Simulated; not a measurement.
The system is BiPt.

```
Bi Pt
1.0
     4.31500    0.00000    0.00000
    -2.15750    3.73690    0.00000
     0.00000    0.00000    5.49000
Bi Pt
2 2
Direct
  0.66667 0.33333 0.75000
  0.33333 0.66667 0.25000
  0.00000 0.00000 0.50000
  0.00000 0.00000 0.00000
```

Base run:

- Program: an electronic-structure code
- Functional: PBEsol
- Potentials or basis: all-electron LAPW, scalar-relativistic
- Cutoff: 257 eV (chosen from the basis error)
- Basis error allowed: 0.002 eV/atom
- k mesh: 7 × 7 × 5
- Occupations: fermi-dirac, width 0.05 eV
- Spin: no spin polarisation

Its results: pressure 2.6 GPa.

Problem. The run is repeated on the same cell with these changes: functional from PBEsol to r2SCAN. What comes out?

Solution. Pressure 5.1 GPa.

Of two timed runs behind this (inputs of 4 atoms), the shorter took 87 s of wall time and the longer 1.8 min, on 2 threads of Intel Xeon at 2.5 GHz (Skylake/Cascade Lake). The hosts were shared, and the program was a development build.
